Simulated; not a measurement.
## C: experiment and calculation

**Measured values to compare with.**

From “Characterization of the Materials Synthesized by High Pressure-High Temperature Treatment of a Polymer Derived t-BC2N Ceramic”, 2011, pmc:5448883, for a powder of C: lattice constant a 3.567 Å.

“Equation of state of cubic boron nitride at high pressures and temperatures”, 2007, arxiv:cond-mat/0702656 quotes, for a bulk crystal of C: bulk modulus 442 ± 5 GPa.

The results are compared with them further down.

Theory: DFT PBE, scalar-relativistic, plane waves, PAW.

Settings: cutoff 420 eV, Γ-centred mesh 12×12×12 on the computed 2-atom cell, Gaussian smearing of 0.02 eV; no spin polarisation.

Relaxed structure, symmetry kept:

```xyz
2
Lattice="0.0000 1.7857 1.7857 1.7857 0.0000 1.7857 1.7857 1.7857 0.0000" Properties=species:S:1:pos:R:3 pbc="T T T"
C     0.0000    0.0000    0.0000
C     0.8929    0.8929    0.8929
```

- Space group: Fd-3m (No. 227)
- Volume per atom: 5.69 Å³
- Formation energy from the elements' standard states (uncorrected): +0.136 eV/atom
- Kohn–Sham band gap: 4.13 eV, indirect from Γ to (0.000, 0.363, 0.363)
- Löwdin character of the top 1 eV of the valence band: C 2p 98 %
- Löwdin character of the lowest 1 eV of the conduction band: C 2p 53 %, C 2s 38 %, unprojected 9 %
- Electron masses at the edge by Cartesian direction of the standard setting (m_e; degenerate bands sorted by energy; no spin-orbit coupling): x: 1.6; y: 0.29; z: 0.29
- Hole masses at the edge by Cartesian direction of the standard setting (m_e; degenerate bands sorted by energy; no spin-orbit coupling): x: 0.51, 0.30, 0.30; y: 0.51, 0.30, 0.30; z: 0.51, 0.30, 0.30
- Bulk modulus: 432 GPa
- Its pressure derivative: 3.7

Measured lattice constant a of C: 3.567 Å (powder; quoted in the paper above). This calculation gives 3.571 Å (+0.1 %). The calculation is for 0 K without zero-point motion. Measured bulk modulus of C: 442 GPa (quoted in the paper above). This calculation gives 432 GPa (-2.2 %). 3 values of this kind are on record (442 to 444.8 GPa); this one was drawn at random among those near their median, those with a stated uncertainty first.

Timing: 12 of the runs behind this (inputs of 2 to 4 atoms) took 0.49 to 18 s of wall time each (median 0.6 s), on 1 to 4 threads of AMD EPYC 7R43 (Zen 3) or Arm Neoverse V2 (where recorded). For example: PBE single point (8 runs), 0.49 to 18 s each on one thread; PBE cell relaxation, 2.2 s on 4 threads. Launch command of the longest: `dft run input.yaml --threads 1 --pin off --max-ram 2560MiB --backend cpu --events-out ev --progress --plain --runs-dir out`. The times give a sense of scale, and aren't a controlled comparison. Some hosts were shared with other jobs. The program was a development build.
